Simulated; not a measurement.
**Point defect: Fe on a Li site in LiF**

These are results of DFT PBE, scalar-relativistic, plane waves, PAW, not measurements. Settings: 420 eV cutoff, 2×2×2 k-mesh, shifted by half a step, Gaussian smearing of 0.01 eV, collinear spin.

Host crystal, relaxed:

```
Li F
1.0
     0.00000    2.03409    2.03409
     2.03409    0.00000    2.03409
     2.03409    2.03409    0.00000
Li F
1 1
Direct
  0.00000 0.00000 0.00000
  0.50000 0.50000 0.50000
```

Supercell of 32 atoms, rows in host cell vectors: 1 -3 1; -3 1 1; 1 1 -3. Atoms relax at the host's cell, keeping the symmetry that the supercell leaves at the site. The cell is small, so energies carry finite-size errors of tenths of an eV. The host's Kohn–Sham gap is 8.83 eV.

Defect: Fe on a Li site at (0.000, 0.000, 0.000) of the host cell, charge +1.

**Question.** Give the relaxed supercell.

**Answer.**
```
Fe Li F
1.0
    -4.06818    4.06818   -4.06818
     4.06818   -4.06818   -4.06818
    -4.06818   -4.06818    4.06818
Fe Li F
1 15 16
Direct
  0.50000 0.25000 0.25000
  0.24266 0.25000 0.50734
  0.00000 0.25000 0.75000
  0.75734 0.99266 0.25000
  0.75734 0.25000 0.99266
  0.50000 0.99266 0.50734
  0.24266 0.99266 0.73532
  0.00000 0.75000 0.25000
  0.98532 0.99266 0.99266
  0.75734 0.76468 0.50734
  0.50000 0.75000 0.75000
  0.24266 0.50734 0.25000
  0.24266 0.73532 0.99266
  0.01468 0.50734 0.50734
  0.75734 0.50734 0.76468
  0.50000 0.50734 0.99266
  0.75339 0.25000 0.50339
  0.50000 0.25000 0.75000
  0.24661 0.25000 0.99661
  0.00000 0.00000 0.50000
  0.00000 0.25000 0.25000
  0.75000 0.00000 0.75000
  0.50000 0.99661 0.99661
  0.25000 0.75000 0.50000
  0.24661 0.99661 0.25000
  0.00000 0.75000 0.75000
  0.75000 0.75000 0.00000
  0.50000 0.50339 0.50339
  0.50000 0.75000 0.25000
  0.25000 0.50000 0.75000
  0.00000 0.50000 0.00000
  0.75339 0.50339 0.25000
```
Around the defect: 6 F at 2.06 Å. The run ended with a moment of 4.00 μB, which may not be the ground spin state.

Cost: 4 runs of about 1.1 core-minutes in all, on AMD EPYC 9R45 (Zen 5) (shared hosts).